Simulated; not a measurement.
NbB2 under changes of volume

One of the cells (9.089 Å³/atom); the others are scaled copies at fixed shape and fractional positions:

```
CELL_PARAMETERS angstrom
3.08600 0.00000 0.00000
-1.54300 2.67255 0.00000
0.00000 0.00000 3.30600
ATOMIC_POSITIONS crystal
Nb 0.00000 0.00000 0.00000
B 0.66667 0.33333 0.50000
B 0.33333 0.66667 0.50000
```

```yaml
Program: an electronic-structure code
Functional: PBE
Potentials_or_basis: all-electron LAPW, scalar-relativistic
Cutoff: 298 eV (chosen from the basis error)
Basis_error_allowed: 0.001 eV/atom
k_mesh: 10 × 10 × 8
Occupations: fermi-dirac, width 0.05 eV
Spin: no spin polarisation
```

```csv
volume (Å³/atom),energy over the lowest point (meV/atom),pressure (GPa)
8.543,60.67,28.2
8.725,33.31,20.2
8.907,14.61,12.9
9.089,?,?
9.271,0.00,0.4
9.452,2.70,-5.0
9.634,11.26,-9.9
```

Problem. What does the run at 9.089 Å³/atom give?

Solution. Energy over the lowest point 3.75 meV/atom; pressure 6.4 GPa.

Worked out: A Birch-Murnaghan fit of order 3 (a polynomial in V^(-2/3)) to the other rows has its minimum at 9.28 Å³/atom with B0 = V·E''(V) = 288 GPa and B' = 3.9 at fixed shape and positions, which overstates the stiffness. It gives 3.75 meV/atom at 9.089 Å³/atom, against the run's 3.75, and -dE/dV = 6.3 GPa, against 6.4.

Energies are extrapolated to zero smearing.

Time and hardware: 7 timed runs behind this (PBE single point; inputs of 3 atoms) took 6.9 to 7.7 s of wall time each (median 7 s), on 2 threads of Arm Neoverse V1. Launch command: `dft run input.yaml --threads 2 --pin off --max-ram 5120MiB --backend cpu --events-out ev --progress --plain --runs-dir out`. The hosts were shared with other jobs. The program was a development build.
